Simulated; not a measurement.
NbRu as a strained film

All numbers below come from DFT r2SCAN, scalar-relativistic, plane waves, PAW. Run with 500 eV cutoff, 14×14×12 k-mesh, Gaussian smearing of 0.10 eV, no spin polarisation.

Reference structure (relaxed):

```yaml
crystal:
  lattice:
    - [3.04800, 0.00000, 0.00000]
    - [0.00000, 3.04800, 0.00000]
    - [0.00000, 0.00000, 3.39679]
  atoms:
    - { symbol: Nb, position: [0.00000, 0.00000, 0.00000] }
    - { symbol: Ru, position: [0.50000, 0.50000, 0.50000] }
```

The a-b plane is strained alike in both directions, as on a substrate, while c and the atoms relax within the symmetry that the strain leaves. Stress is positive in compression; energies are free energies at the smearing used, per atom. In a metal the modulus and the response of c depend on the k mesh and the smearing, and in simple metals such as Al they can be off by tens of per cent.

```tsv
strain (%)	c (Å)	σ in plane (GPa)	ΔE (meV/atom)
-3.0	3.5169	10.29	31.12
-2.0	3.4729	7.00	14.11
-1.0	3.4326	3.67	3.55
+0.0	3.3968	0.00	0.00
+1.0	3.3577	-3.10	3.23
+2.0	3.3071	-4.90	11.45
```

Task: Get the biaxial modulus twice, from the stresses and from the energies of the innermost pair.

Result: From stress: M = −Δσ/Δε = (3.67 − (-3.10)) / 0.020 = 339 GPa. Two in-plane directions each store σε/2, so the energy density is Mε²: M = (mean ΔE)/(V ε²) = 3.39 meV / (15.779 Å³ × 0.010²) × 0.16022 GPa Å³/meV = 344 GPa. The two agree.

Task: How well does Mε², with M from the stresses, predict the outermost points?

Result: 30.0 meV predicted against 31.1 computed at -3.0 %; 13.3 meV predicted against 11.4 computed at +2.0 %. The departures hold terms beyond second order and the noise of the energies.

Task: How does c respond, and up to what thickness can a film with 1 % or 2 % misfit stay coherent on a thick substrate?

Result: c answers with ε_c = −1.10 ε. In an isotropic solid that ratio is 2ν/(1 − ν), so ν = r/(2 + r) = 0.36. A film of thickness h stores Mε²h per area, 33.9 mJ/m² per nm at 1 %. The Matthews–Blakeslee balance for pure edge misfit dislocations, h = b/(8πf(1 + ν)) × (ln(h/b) + 1), with b taken as the in-plane vector a = 3.05 Å, solved by iteration, gives 2.9 nm at f = 1 % and 1.0 nm at 2 %. This is an isotropic estimate in which the moduli cancel; the real Burgers vector, glide system, anisotropy and slow kinetics can shift it by a factor of a few, mostly upward.

Wall time of the runs with 2 atoms in the input, where recorded: r2SCAN single point, 31 s; r2SCAN cell relaxation (5 runs), 2.5 to 3.7 min each. They ran on one thread (processor not recorded). This isn't a like-for-like benchmark. The program was a development build.
